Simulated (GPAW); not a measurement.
# CoO (I4/mmm) in GPAW: a series of runs, part 2 of 2

GPAW 26.7.0. The steps go on from the part before.

## (4) Relaxation of cell and atoms, PBE, collinear spin, ferromagnetic start, target pressure 30 GPa, at which the enthalpy is minimised

Input file run.py:

```python
from ase import Atoms
from ase.filters import FrechetCellFilter
from ase.io import write
from ase.optimize import BFGS
from ase.units import GPa
from gpaw import GPAW, PW

atoms = Atoms(['Co', 'O'],
              cell=[[-1.50800044, 1.50800044, 2.10725036],
                    [1.50800044, -1.50800044, 2.10725036],
                    [1.50800044, 1.50800044, -2.10725036]],
              scaled_positions=[[0.0, 0.0, 0.0],
                                [0.5, 0.5, 0.0]],
              pbc=True)
atoms.set_initial_magnetic_moments([2.0, 0.0])

calc = GPAW(mode=PW(800),
            xc='PBE',
            kpts={'size': (9, 9, 9), 'gamma': True},
            occupations={'name': 'fermi-dirac', 'width': 0.05},
            nbands=17,
            convergence={'density': 1e-05, 'forces': 0.0001},
            maxiter=150,
            txt='gpaw.txt')
atoms.calc = calc
opt = BFGS(FrechetCellFilter(atoms, scalar_pressure=30 * GPa), trajectory='relax.traj', logfile='-')
done = opt.run(fmax=0.02, steps=60)
calc.write('gs.gpw')
write('result.traj', atoms)
print('Converged:', done)
print('Cell:', atoms.cell.cellpar().round(4))
print('Volume:', round(atoms.get_volume(), 4))
print(atoms.get_scaled_positions().round(5))
```

Potentials or basis: GPAW PAW data sets (gpaw-data 1.2.1), pw.

Started as:

```sh
> OMP_NUM_THREADS=1 python run.py
```

gpaw.txt:

```text
__  _  _
 | _ |_)|_||  |
 |__||  | ||/\| - 26.7.0

Input parameters:
  mode=PW(ecut=800.0),
  convergence={'density': 1e-05, 'forces': 0.0001},
  kpts=MonkhorstPack(size=(9, 9, 9), gamma=True),
  maxiter=150,
  nbands=17,
  occupations=Occupations(name='fermi-dirac', width=0.05),
  xc=XC(name='PBE')

Diagonalizing LCAO Hamiltonian
Converting LCAO to pw mode

       O

       Co

Atoms  # Å, Bohr magnetons
|   | symbol |        x |        y |        z |    initial magnetic moments |
|---|--------|----------|----------|----------|-----------------------------|
| 0 |     Co | 0.000000 | 0.000000 | 0.000000 | ( 0.0000,  0.0000,  2.0000) |
| 1 |      O | 0.000000 | 0.000000 | 2.107250 | ( 0.0000,  0.0000,  0.0000) |

Unit cell  # Å
| periodic |         x |         y |         z |  lengths |     angles |
|----------|-----------|-----------|-----------|----------|------------|
|      yes | -1.508000 |  1.508000 |  2.107250 | 2.998105 | 119.604700 |
|      yes |  1.508000 | -1.508000 |  2.107250 | 2.998105 | 119.604700 |
|      yes |  1.508000 |  1.508000 | -2.107250 | 2.998105 |  90.686055 |
[... 224 lines left out ...]
Stress tensor  # eV/Ang^3
|         x |         y |         z |
|-----------|-----------|-----------|
| -0.001343 |  0.000000 |  0.000000 |
|  0.000000 | -0.001343 |  0.000000 |
|  0.000000 |  0.000000 | -0.002561 |

Forces  # eV/Ang
|       x |       y |       z |
|---------|---------|---------|
| 0.00000 | 0.00000 | 0.00000 |  # Co   0
| 0.00000 | 0.00000 | 0.00000 |  # O    1

Interpolating wave functions to new cell

       O

       Co

Atoms  # Å, Bohr magnetons
|   | symbol |        x |        y |        z |    initial magnetic moments |
|---|--------|----------|----------|----------|-----------------------------|
| 0 |     Co | 0.000000 | 0.000000 | 0.000000 | ( 0.0000,  0.0000,  2.4975) |
| 1 |      O | 0.000000 | 0.000000 | 2.080776 | ( 0.0000,  0.0000,  0.2250) |

Unit cell  # Å
| periodic |         x |         y |         z |  lengths |     angles |
|----------|-----------|-----------|-----------|----------|------------|
|      yes | -1.488931 |  1.488931 |  2.080776 | 2.960314 | 119.607446 |
|      yes |  1.488931 | -1.488931 |  2.080776 | 2.960314 | 119.607446 |
|      yes |  1.488931 |  1.488931 | -2.080776 | 2.960314 |  90.681279 |
[... 221 lines left out ...]
Stress tensor  # eV/Ang^3
|         x |         y |         z |
|-----------|-----------|-----------|
| -0.042808 |  0.000000 |  0.000000 |
|  0.000000 | -0.042808 |  0.000000 |
|  0.000000 |  0.000000 | -0.048350 |

Forces  # eV/Ang
|        x |       y |       z |
|----------|---------|---------|
| -0.00000 | 0.00000 | 0.00000 |  # Co   0
| -0.00000 | 0.00000 | 0.00000 |  # O    1

Interpolating wave functions to new cell

       O

       Co

Atoms  # Å, Bohr magnetons
|   | symbol |         x |         y |         z |    initial magnetic moments |
|---|--------|-----------|-----------|-----------|-----------------------------|
| 0 |     Co |  0.000000 | -0.000000 | -0.000000 | ( 0.0000,  0.0000,  2.4164) |
| 1 |      O | -0.000000 |  0.000000 |  2.008752 | ( 0.0000,  0.0000,  0.2073) |

Unit cell  # Å
| periodic |         x |         y |         z |  lengths |     angles |
|----------|-----------|-----------|-----------|----------|------------|
|      yes | -1.435375 |  1.435375 |  2.008752 | 2.855817 | 119.653743 |
|      yes |  1.435375 | -1.435375 |  2.008752 | 2.855817 | 119.653743 |
|      yes |  1.435375 |  1.435375 | -2.008752 | 2.855817 |  90.600788 |
[... 226 lines left out ...]
Stress tensor  # eV/Ang^3
|         x |         y |         z |
|-----------|-----------|-----------|
| -0.176314 |  0.000000 |  0.000000 |
|  0.000000 | -0.176314 |  0.000000 |
|  0.000000 |  0.000000 | -0.195067 |

Forces  # eV/Ang
|       x |        y |        z |
|---------|----------|----------|
| 0.00000 |  0.00000 | -0.00000 |  # Co   0
| 0.00000 | -0.00000 |  0.00000 |  # O    1

Interpolating wave functions to new cell

       O

       Co

Atoms  # Å, Bohr magnetons
|   | symbol |         x |         y |         z |    initial magnetic moments |
|---|--------|-----------|-----------|-----------|-----------------------------|
| 0 |     Co |  0.000000 | -0.000000 | -0.000000 | ( 0.0000,  0.0000,  1.8611) |
| 1 |      O | -0.000000 | -0.000000 |  2.008005 | ( 0.0000,  0.0000,  0.1098) |

Unit cell  # Å
| periodic |         x |         y |         z |  lengths |     angles |
|----------|-----------|-----------|-----------|----------|------------|
|      yes | -1.433154 |  1.433154 |  2.008005 | 2.853059 | 119.692535 |
|      yes |  1.433154 | -1.433154 |  2.008005 | 2.853059 | 119.692535 |
|      yes |  1.433154 |  1.433154 | -2.008005 | 2.853059 |  90.533375 |
[... 220 lines left out ...]
Stress tensor  # eV/Ang^3
|         x |         y |         z |
|-----------|-----------|-----------|
| -0.182915 |  0.000000 |  0.000000 |
|  0.000000 | -0.182915 | -0.000000 |
|  0.000000 | -0.000000 | -0.200095 |

Forces  # eV/Ang
|       x |        y |       z |
|---------|----------|---------|
| 0.00000 | -0.00000 | 0.00000 |  # Co   0
| 0.00000 | -0.00000 | 0.00000 |  # O    1

Interpolating wave functions to new cell

       O

       Co

Atoms  # Å, Bohr magnetons
|   | symbol |         x |         y |         z |    initial magnetic moments |
|---|--------|-----------|-----------|-----------|-----------------------------|
| 0 |     Co |  0.000000 | -0.000000 | -0.000000 | ( 0.0000,  0.0000,  1.8484) |
| 1 |      O | -0.000000 | -0.000000 |  2.010144 | ( 0.0000,  0.0000,  0.1083) |

Unit cell  # Å
| periodic |         x |         y |         z |  lengths |     angles |
|----------|-----------|-----------|-----------|----------|------------|
|      yes | -1.431648 |  1.431648 |  2.010144 | 2.853053 | 119.762321 |
|      yes |  1.431648 | -1.431648 |  2.010144 | 2.853053 | 119.762321 |
|      yes |  1.431648 |  1.431648 | -2.010144 | 2.853053 |  90.412167 |
[... 220 lines left out ...]
Stress tensor  # eV/Ang^3
|         x |         y |         z |
|-----------|-----------|-----------|
| -0.185882 |  0.000000 |  0.000000 |
|  0.000000 | -0.185882 |  0.000000 |
|  0.000000 |  0.000000 | -0.199302 |

Forces  # eV/Ang
|        x |        y |       z |
|----------|----------|---------|
| -0.00000 | -0.00000 | 0.00000 |  # Co   0
|  0.00000 |  0.00000 | 0.00000 |  # O    1

Interpolating wave functions to new cell

       O

       Co

Atoms  # Å, Bohr magnetons
|   | symbol |         x |         y |         z |    initial magnetic moments |
|---|--------|-----------|-----------|-----------|-----------------------------|
| 0 |     Co | -0.000000 | -0.000000 | -0.000000 | ( 0.0000,  0.0000,  1.8442) |
| 1 |      O | -0.000000 | -0.000000 |  2.018459 | ( 0.0000,  0.0000,  0.1077) |

Unit cell  # Å
| periodic |         x |         y |         z |  lengths |     angles |
|----------|-----------|-----------|-----------|----------|------------|
|      yes | -1.428670 |  1.428670 |  2.018459 | 2.855937 | 119.967482 |
|      yes |  1.428670 | -1.428670 |  2.018459 | 2.855937 | 119.967482 |
|      yes |  1.428670 |  1.428670 | -2.018459 | 2.855937 |  90.056333 |
[... 220 lines left out ...]
Stress tensor  # eV/Ang^3
|         x |         y |         z |
|-----------|-----------|-----------|
| -0.189516 |  0.000000 |  0.000000 |
|  0.000000 | -0.189516 |  0.000000 |
|  0.000000 |  0.000000 | -0.191576 |

Forces  # eV/Ang
|        x |       y |        z |
|----------|---------|----------|
| -0.00000 | 0.00000 | -0.00000 |  # Co   0
|  0.00000 | 0.00000 | -0.00000 |  # O    1

Interpolating wave functions to new cell

       O

       Co

Atoms  # Å, Bohr magnetons
|   | symbol |         x |         y |         z |    initial magnetic moments |
|---|--------|-----------|-----------|-----------|-----------------------------|
| 0 |     Co | -0.000000 | -0.000000 | -0.000000 | ( 0.0000,  0.0000,  1.8435) |
| 1 |      O | -0.000000 | -0.000000 |  2.020701 | ( 0.0000,  0.0000,  0.1075) |

Unit cell  # Å
| periodic |         x |         y |         z |  lengths |     angles |
|----------|-----------|-----------|-----------|----------|------------|
|      yes | -1.428700 |  1.428700 |  2.020701 | 2.857551 | 120.003494 |
|      yes |  1.428700 | -1.428700 |  2.020701 | 2.857551 | 120.003494 |
|      yes |  1.428700 |  1.428700 | -2.020701 | 2.857551 |  89.993948 |
[... 219 lines left out ...]
Stress tensor  # eV/Ang^3
|         x |         y |         z |
|-----------|-----------|-----------|
| -0.188088 |  0.000000 | -0.000000 |
|  0.000000 | -0.188088 |  0.000000 |
| -0.000000 |  0.000000 | -0.188182 |

Forces  # eV/Ang
|       x |        y |       z |
|---------|----------|---------|
| 0.00000 | -0.00000 | 0.00000 |  # Co   0
| 0.00000 |  0.00000 | 0.00000 |  # O    1

# Writing to gs.gpw (mode='')
```

Wall time 4.1 min (1 thread of Arm Neoverse V2, shared host); peak memory 0.33 GiB.

What came out:

| Property | Result |
| --- | --- |
| Free energy | -14.2346 eV |
| Relaxed volume | 8.25 Å³/atom |
| Relaxed cell | a = 2.858 Å, b = 2.858 Å, c = 2.858 Å, α = 120.00°, β = 120.00°, γ = 89.99° |
| Space group after relaxing (to 0.05 Å) | Fm-3m (No. 225) |
| Energy change on relaxing (the enthalpy is what falls) | +123.6 meV/atom |
| Ionic steps | 7 |
| Pressure after relaxing | 30.1 GPa |
| Band gap on the k mesh | none (metal or under the smearing width) |
| Net moment | 2.04 μB per cell |
| Site moments | Co +1.85; O +0.11 μB |

Step by step:
| step | energy change (eV) | largest force (eV/Å) | pressure (GPa) | volume (Å³) |
| --- | --- | --- | --- | --- |
| 1 | 0.0000 | 0.0000 | 0.28 | 19.17 |
| 2 | 0.0169 | 0.0000 | 7.15 | 18.45 |
| 3 | 0.2380 | 0.0000 | 29.25 | 16.55 |
| 4 | 0.2484 | 0.0000 | 30.22 | 16.50 |
| 5 | 0.2513 | 0.0000 | 30.50 | 16.48 |
| 6 | 0.2509 | 0.0000 | 30.47 | 16.48 |
| 7 | 0.2472 | 0.0000 | 30.14 | 16.50 |

Final structure:
```yaml
crystal:
  lattice:
    - [-1.42870, 1.42870, 2.02070]
    - [1.42870, -1.42870, 2.02070]
    - [1.42870, 1.42870, -2.02070]
  atoms:
    - { symbol: Co, position: [0.00000, 0.00000, 0.00000] }
    - { symbol: O, position: [0.50000, 0.50000, 0.00000] }
```

Caveat: each step starts from the last one's moments, so a moment once lost doesn't come back; the real-space grid changes only in steps as the cell moves; a cell with one magnetic atom can't hold antiferromagnetic order, which such compounds often take; semilocal functionals often make such compounds metallic where correlation or magnetic order opens a gap, which also shifts bond lengths.

## (5) Summary

| level | potentials or basis | cell | target pressure | gap on the mesh (eV) | pressure (GPa) | moment (μB) |
| --- | --- | --- | --- | --- | --- | --- |
| PBEsol+D4 | PAW data sets generated in the run's folder for this functional, pw | relaxed | - | none | 0.2 | 2.74 |
| PBE | GPAW PAW data sets (gpaw-data 1.2.1), pw | relaxed to 20 GPa | 20 GPa | none | 19.7 | 2.65 |
| PBE | GPAW PAW data sets (gpaw-data 1.2.1), pw | relaxed to 30 GPa | 30 GPa | none | 30.1 | 2.04 |

Alike in all rows: task relaxation of cell and atoms; spin collinear, ferromagnetic start; k mesh 9 × 9 × 9; cutoff (eV) 800; smearing fermi-dirac 0.05 eV.

Caveats: each step starts from the last one's moments, so a moment once lost doesn't come back; the real-space grid changes only in steps as the cell moves; a cell with one magnetic atom can't hold antiferromagnetic order, which such compounds often take; semilocal functionals often make such compounds metallic where correlation or magnetic order opens a gap, which also shifts bond lengths; pairwise dispersion overbinds metals, which lowers pressure and volume (some runs).

Total energies depend on the potentials used, so only differences within one code and one set of settings carry meaning.
